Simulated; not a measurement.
# Ir (database structure): how the settings move a relaxation

Question: which choices in the input matter for Ir (database structure)?

Program: an electronic-structure code. Level of theory: reference: DFT PBE, plane waves, PAW, scalar-relativistic, no spin polarisation. These are calculated values, not measurements.

1 further run of the same task is left out (set aside as unsound or not needed).

**What is known from experiment.**

Iridium (fcc metal, Fm-3m): electronic spectra and dielectric response

Iridium is a face-centred cubic metal held together largely by a broad, partly filled 5d band that crosses the Fermi level, so its low-energy optical response joins free-carrier and interband parts. Reflectivity of a sputtered polycrystalline film on oxidised silicon at room temperature, analysed by Kramers–Kronig transformation and Drude–Lorentz fitting, gives a bound-charge dielectric constant at zero frequency of 48 ± 10 [3]. This excludes the Drude term and corresponds to the interband part of a calculated response. Because the crystal is cubic, the film gives the same optical information as a single crystal [3]. The interband absorption peaks include those at 1.0, 1.9, 3.1 and 4.2 eV; they are assigned to transitions from occupied to empty 5d bands with the help of a calculated density of states [3].

Valence-band photoemission on iridium powder places the d-band centre at −3.99 eV relative to the Fermi level [4]. The spectrum samples occupied states only, so a centre taken over the whole d band would lie higher.

The empty 5d states appear at the L₃ edge. The fitted white-line maximum of a powder at room temperature is at 11218.1 ± 0.1 eV [1], while the first derivative for a metal foil gives a threshold of 11215.8 eV [2]. The two mark different points of the edge and need not coincide.

For the metallic component of the 4f₇/₂ and 4f₅/₂ core levels, photoemission gives about 61.0 and 64.0 eV in an anodised Ir(Ni) film on glassy carbon [5], and 60.8 and 63.8 eV in a partly oxidised film grown by atomic layer deposition on NiO/Ni/ZrO₂/n-Si [6]. The spin-orbit splitting is 3.0 eV in both.

Sources

[1] "Spin-Orbit Coupling in Iridium-Based 5d Compounds Probed by X-ray Absorption Spectroscopy" (2012, arXiv:1205.6540)
[2] "Iridium Single Atoms to Nanoparticles: Nurturing the Local Synergy with Cobalt‐Oxide Supported Palladium Nanoparticles for Oxygen Reduction Reaction" (2024, doi:10.1002/advs.202404076)
[3] "Dielectric constants of Ir, Ru, Pt, and IrO2: Contributions from bound charges" (2006, arXiv:cond-mat/0607027)
[4] "Sub-10-nm-sized Au@AuxIr1−x metal-core/alloy-shell nanoparticles as highly durable catalysts for acidic water splitting" (2024, doi:10.1093/nsr/nwae056)
[5] "Oxygen Evolution Reaction at IrO2/Ir(Ni) Film Electrodes Prepared by Galvanic Replacement and Anodization: Effect of Precursor Ni Film Thickness" (2019, doi:10.3390/molecules24112095)
[6] "Atomically dispersed iridium catalysts on silicon photoanode for efficient photoelectrochemical water splitting" (2023, doi:10.1038/s41467-023-36335-0)

The runs below aren't set against these values.

## 1. The structure to begin with

Symmetry: Fm-3m, No. 225, cubic system. Conventional cell: a = 3.932 Å, b = 3.932 Å, c = 3.932 Å, α = 90.00°, β = 90.00°, γ = 90.00°. Ir (site symmetry m-3m) is surrounded by 12 Ir at 2.78 Å.

Structure file:

```xyz
1
Lattice="0.0000 1.9661 1.9661 1.9661 0.0000 1.9661 1.9661 1.9661 0.0000" Properties=species:S:1:pos:R:3 pbc="T T T"
Ir    0.0000    0.0000    0.0000
```

## 2. Reference

The input, input.yaml:

```yaml
crystal:
  lattice:
    - [0.0, 1.96610181, 1.96610181]
    - [1.96610181, 0.0, 1.96610181]
    - [1.96610181, 1.96610181, 0.0]
  atoms:
    - { symbol: Ir, position: [0.0, 0.0, 0.0] }
  symmetry: { tolerance: 0.0003 }
kpoints:
  mp_grid: { grid: [8, 8, 8], shift: [0, 0, 0] }
magnetization:
  spin_polarized: false
scf:
  occupations: { method: fermi_dirac }
hamiltonian:
  pseudopotentials: { kind: paw }
  xc: pbe
basis:
  ecutwfc: 420
output:
  forces: true
  stress: true
  eigenvalues: true
relax:
  max_steps: 40
  cell: {}
```

Run with:

```sh
$ dft run input.yaml --threads 1 --pin off --max-ram 2560MiB --backend cpu --events-out ev --progress --plain --runs-dir out
```

The program printed, shortened:

```text
Warning: RAYON_NUM_THREADS=1 ignored (pool sized by the plan → 1); use --threads N
[...]
Pseudopotentials: kind: paw
Pseudopotential: Ir, paw, valence charge 17, recommended cutoff 420 eV (normal), Ir.paw
Functional definition: PBE
[...]
Crystal: 1 atoms, lattice volume = 15.200 Å³
Basis set: ecut = 420 eV, 307 PW (Γ), exchange–correlation on 40×40×40 points (8 copies of the dense FFT grid, shifted against one another)
Bands: 13, of which v1, the nominal top of the filled ones, is band 9 counted from 1 (8 counted from 0)
Symmetry: 48 space group operations
Space group: Fm-3m (ITA 225), of the structure as read, at distance tolerance 7.4e-4 Å
k-points: 29 of 512
[...]
SCF iter   1: F=—  HF=-11935.237061 eV  |F-HF|=—  |Δ(HF+E_count)|=         —  Δρ=6.09e-3  dr2=9.30e-4  ethr=1.77e-3  ⟨swp⟩=5.0  Hψ=1898  notcnv=0
[...]
relax step   1: F+E_penalty+E_count = -11935.23784129 eV  Δ(F+E_penalty+E_count) = +0.000e0 eV  max|allowed force component| = 0.000e0 eV/Å  Δτ_max = 0.0000 Å  P = -13.069 GPa  Ω = 15.200 Å³  (6 SCF iters, dr2 threshold 1.00e-7 eV, accepted)
[...]
relax step   4: F+E_penalty+E_count = -11935.26512526 eV  Δ(F+E_penalty+E_count) = -9.643e-4 eV  max|allowed force component| = 0.000e0 eV/Å  Δτ_max = 0.0000 Å  P = -0.032 GPa  Ω = 14.568 Å³  energy of the carried Pulay correction = +2.870e-4 eV  (4 SCF iters, dr2 threshold 1.00e-7 eV, accepted)
[...]
relax step   5: F+E_penalty+E_count = -11935.26474854 eV  Δ(F+E_penalty+E_count) = +3.767e-4 eV  max|allowed force component| = 0.000e0 eV/Å  Δτ_max = 0.0000 Å  P = +0.006 GPa  Ω = 14.568 Å³  stress off target by 6.27e-3 GPa  SCF on the basis re-selected at this cell (its energy is not [...]
SCF converged after 5 iterations
Free energy (F): -11935.264749 eV
[...]
E sigma→0 (E₀):  -11935.238421 eV
Entropy (-TS):   -0.052655 eV (-52.655 meV/atom)
Fermi energy:    24.923316 eV
[...]
--- Forces (eV/Å), atoms counted from 1 ---
  atom   1  Ir     0.00000000     0.00000000    -0.00000000
[...]
--- Stress (GPa, compression-positive) ---
        0.006267      -0.000000      -0.000000
       -0.000000       0.006267      -0.000000
       -0.000000      -0.000000       0.006267
  P = ⅓ Tr σ = 0.0063 GPa (0.063 kbar)
--- Band table (eV; the first three rows and the last of 29) ---
  k-point 0: bands = ["-67.8911", "-24.4036", "-24.4036", "-24.4036", "14.0737", "21.1712", "21.1712", "21.1712", "23.7496", "23.7496", "38.5654", "43.9289", "43.9289"]
[...]
--- Relaxed structure (4 steps of the walk, 3 accepted, 1 SCFs on fresh bases) ---
  F+E_penalty+E_count = -11935.26474854 eV   max|allowed force component| = 0.000e0 eV/Å   (the final SCF, on the basis selected at the relaxed cell)
  cell:  # Å, volume = 14.5679 Å³
    - [-3.821335881003251e-35, 1.9384526634923611, 1.9384526634923611]
    - [1.9384526634923611, 1.082747242623469e-34, 1.9384526634923611]
    - [1.9384526634923611, 1.9384526634923611, 1.464919459457482e-34]
  atoms:
    - { symbol: Ir, position: [0.0, 0.0, 0.0] }
```

It took 2.3 s on 1 thread of Arm Neoverse V2, shared host; peak memory 0.26 GiB.

## 3. Changed: dr2_threshold 1.0e-11, dispersion d4

input.yaml: that of step 2 with these lines changed.

```diff
@@ -14,2 +14,3 @@
   occupations: { method: fermi_dirac }
+  convergence: { dr2_threshold: 1.0e-11 }
 hamiltonian:
@@ -17,2 +18,3 @@
   xc: pbe
+  dispersion: d4
 basis:
```

Run with:

```sh
$ dft run input.yaml --threads 1 --pin off --max-ram 2560MiB --backend cpu --events-out ev --progress --plain --runs-dir out
```

The program printed, shortened:

```text
Warning: RAYON_NUM_THREADS=1 ignored (pool sized by the plan → 1); use --threads N
[...]
[... 3 set-up lines as earlier in the session ...]
[...]
Crystal: 1 atoms, lattice volume = 15.200 Å³
Basis set: ecut = 420 eV, 307 PW (Γ), exchange–correlation on 40×40×40 points (8 copies of the dense FFT grid, shifted against one another)
Bands: 13, of which v1, the nominal top of the filled ones, is band 9 counted from 1 (8 counted from 0)
[... 2 set-up lines as earlier in the session ...]
k-points: 29 of 512
[...]
SCF iter   1: F=—  HF=-11936.102127 eV  |F-HF|=—  |Δ(HF+E_count)|=         —  Δρ=6.09e-3  dr2=9.30e-4  ethr=1.77e-3  ⟨swp⟩=5.0  Hψ=1898  notcnv=0
[...]
Fermi energy:    25.749379 eV
[...]
--- Forces (eV/Å), atoms counted from 1 ---
  atom   1  Ir     0.00000000     0.00000000     0.00000000
[...]
--- Stress (GPa, compression-positive) ---
        0.043664      -0.000000      -0.000000
       -0.000000       0.043664      -0.000000
       -0.000000      -0.000000       0.043664
  P = ⅓ Tr σ = 0.0437 GPa (0.437 kbar)
--- Band table (eV; the first three rows and the last of 29) ---
  k-point 0: bands = ["-67.1422", "-23.6307", "-23.6307", "-23.6307", "14.6251", "21.8444", "21.8444", "21.8444", "24.5307", "24.5307", "39.3153", "44.8228", "44.8228"]
[...]
--- Relaxed structure (5 steps of the walk, 4 accepted, 1 SCFs on fresh bases) ---
  F+E_penalty+E_count = -11936.17461277 eV   max|allowed force component| = 0.000e0 eV/Å   (the final SCF, on the basis selected at the relaxed cell)
  cell:  # Å, volume = 14.1970 Å³
    - [6.8628176884052045e-34, 1.9218616030890876, 1.9218616030890876]
    - [1.9218616030890876, 2.0540833691620783e-34, 1.9218616030890876]
    - [1.9218616030890876, 1.9218616030890876, 6.401061116325085e-34]
  atoms:
    - { symbol: Ir, position: [0.0, 0.0, 0.0] }
```

It took 3.8 s on 1 thread of Arm Neoverse V2, shared host; peak memory 0.26 GiB.

The energy moves by -909.9 meV/atom, nearly all of it the dispersion term itself (-920.5 meV/atom); that offset belongs to the model and is no gain or loss of stability; the final volume goes from 14.57 to 14.20 Å³.

## 4. Changing settings: xc lda

input.yaml: that of step 2 with these lines changed.

```diff
@@ -16,3 +16,3 @@
   pseudopotentials: { kind: paw }
-  xc: pbe
+  xc: lda
 basis:
```

Run with:

```sh
$ dft run input.yaml --threads 1 --pin off --max-ram 2560MiB --backend cpu --events-out ev --progress --plain --runs-dir out
```

The program printed, shortened:

```text
Warning: RAYON_NUM_THREADS=1 ignored (pool sized by the plan → 1); use --threads N
[...]
[... 2 set-up lines as earlier in the session ...]
Functional definition: SPW92
[...]
Crystal: 1 atoms, lattice volume = 15.200 Å³
Basis set: ecut = 420 eV, 307 PW (Γ)
Bands: 13, of which v1, the nominal top of the filled ones, is band 9 counted from 1 (8 counted from 0)
[... 2 set-up lines as earlier in the session ...]
k-points: 29 of 512
[...]
SCF iter   1: F=—  HF=-11663.213584 eV  |F-HF|=—  |Δ(HF+E_count)|=         —  Δρ=6.33e-3  dr2=1.03e-3  ethr=1.77e-3  ⟨swp⟩=5.0  Hψ=1934  notcnv=0
[...]
Fermi energy:    26.072293 eV
[...]
--- Forces (eV/Å), atoms counted from 1 ---
  atom   1  Ir    -0.00000000    -0.00000000    -0.00000000
[...]
--- Stress (GPa, compression-positive) ---
        0.041072      -0.000000      -0.000000
       -0.000000       0.041072      -0.000000
       -0.000000      -0.000000       0.041072
  P = ⅓ Tr σ = 0.0411 GPa (0.411 kbar)
--- Band table (eV; the first three rows and the last of 29) ---
  k-point 0: bands = ["-66.9526", "-23.3375", "-23.3375", "-23.3375", "14.6980", "22.0215", "22.0215", "22.0215", "24.8325", "24.8325", "39.6309", "45.2040", "45.2040"]
[...]
--- Relaxed structure (5 steps of the walk, 5 accepted, 1 SCFs on fresh bases) ---
  F+E_penalty+E_count = -11663.33992704 eV   max|allowed force component| = 0.000e0 eV/Å   (the final SCF, on the basis selected at the relaxed cell)
  cell:  # Å, volume = 13.9008 Å³
    - [-1.973461369241237e-34, 1.9084021886903295, 1.9084021886903293]
    - [1.9084021886903295, -5.085421170950128e-35, 1.9084021886903293]
    - [1.9084021886903295, 1.9084021886903295, 6.178138589885903e-34]
  atoms:
    - { symbol: Ir, position: [0.0, 0.0, 0.0] }
```

It took 2.3 s on 1 thread of Arm Neoverse V2, shared host; peak memory 0.25 GiB.

After a change of functional the difference of the totals has no physical meaning; the final volume goes from 14.57 to 13.90 Å³.

## 5. Changed: mp_grid.grid [12, 12, 12], hubbard.sites [{species: Ir, l: d, u_eff: 1.0}], hubbard.double_counting fll, xc_grid 2

input.yaml: that of step 2 with these lines changed.

```diff
@@ -9,3 +9,3 @@
 kpoints:
-  mp_grid: { grid: [8, 8, 8], shift: [0, 0, 0] }
+  mp_grid: { grid: [12, 12, 12], shift: [0, 0, 0] }
 magnetization:
@@ -17,4 +17,6 @@
   xc: pbe
+  hubbard: { sites: [{ species: Ir, l: d, u_eff: 1.0 }], double_counting: fll }
 basis:
   ecutwfc: 420
+  xc_grid: 2
 output:
```

Run with:

```sh
$ dft run input.yaml --threads 1 --pin off --max-ram 2560MiB --backend cpu --events-out ev --progress --plain --runs-dir out
```

The program printed, shortened:

```text
Warning: RAYON_NUM_THREADS=1 ignored (pool sized by the plan → 1); use --threads N
Ir: projections on atomic orbitals take those of the free atom [Kr 4d10 4f14] 5s2 5p6 5d7 6s2, of charge +0.00 (hamiltonian.pseudopotentials.projection_atoms); the dataset's partial waves leave at most 8.4e-5 of an orbital's norm unspanned inside its sphere
[...]
[... 3 set-up lines as earlier in the session ...]
[...]
Crystal: 1 atoms, lattice volume = 15.200 Å³
Basis set: ecut = 420 eV, 307 PW (Γ), exchange–correlation on 40×40×40 points (8 copies of the dense FFT grid, shifted against one another)
Bands: 13, of which v1, the nominal top of the filled ones, is band 9 counted from 1 (8 counted from 0)
[... 2 set-up lines as earlier in the session ...]
k-points: 72 of 1728
[...]
  atom   1  Ir    -0.00000000     0.00000000    -0.00000000
[...]
--- Stress (GPa, compression-positive) ---
       -0.001641      -0.000000      -0.000000
       -0.000000      -0.001641      -0.000000
       -0.000000      -0.000000      -0.001641
  P = ⅓ Tr σ = -0.0016 GPa (-0.016 kbar)
--- Band table (eV; the first three rows and the last of 72) ---
  k-point 0: bands = ["-67.6396", "-24.1521", "-24.1521", "-24.1521", "14.2171", "21.1237", "21.1237", "21.1237", "23.6425", "23.6425", "38.7657", "44.1544", "44.1544"]
[...]
Occupation matrices written to <dir>
--- Relaxed structure (5 steps of the walk, 4 accepted, 2 SCFs on fresh bases) ---
  F+E_penalty+E_count = -11934.50241756 eV   max|allowed force component| = 0.000e0 eV/Å   (the final SCF, on the basis selected at the relaxed cell)
  cell:  # Å, volume = 14.4711 Å³
    - [3.439375884233983e-34, 1.9341503417107941, 1.9341503417107941]
    - [1.9341503417107941, -1.1146102524905073e-35, 1.9341503417107941]
    - [1.9341503417107941, 1.9341503417107941, 5.620832273787948e-34]
  atoms:
    - { symbol: Ir, position: [0.0, 0.0, 0.0] }
```

Run time: 9.3 s. Hardware: 1 thread of Arm Neoverse V2, shared host; peak memory 0.27 GiB.

Changing the k-point mesh and Hubbard U moves the energy by +762.3 meV/atom, and the final volume goes from 14.57 to 14.47 Å³. The U term adds an energy of its own, so the shift says nothing about which run is better. Cost: 32 SCF cycles against 26, 9.3 s against 2.3 s.

## 6. All runs together

| run | ending | energy change | pressure (GPa) | gap (eV) | force (eV/Å) | cycles | time |
| --- | --- | --- | --- | --- | --- | --- | --- |
| reference | converged | 0 | 0.0 | 0.00 | 0.00 | 26 | 2.3 s |
| 1: dr2_threshold 1.0e-11, dispersion d4 | converged | -909.9 meV/atom (offset of the dispersion model) | 0.0 | 0.00 | 0.00 | 36 | 3.8 s |
| 2: xc lda | converged | not comparable | 0.0 | 0.00 | 0.00 | 26 | 2.3 s |
| 3: mp_grid.grid [12, 12, 12], hubbard.sites [{species: Ir, l: d, u_eff: 1.0}], hubbard.double_counting fll, xc_grid 2 | converged | +762.3 meV/atom (U changed: no physical gain or loss) | 0.0 | 0.00 | 0.00 | 32 | 9.3 s |

A changed U is a change of model: its shifts are not errors of convergence. Of the variants the dearest is «mp_grid.grid [12, 12, 12], hubbard.sites [{species: Ir, l: d, u_eff: 1.0}], hubbard.double_counting fll, xc_grid 2» (9.3 s), the cheapest «xc lda» (2.3 s), on a shared host.

Caveats on the reference run: it is run without spin, though an odd electron count or open d shells could carry moments; its mesh is coarse for a cell with so small a gap or none.
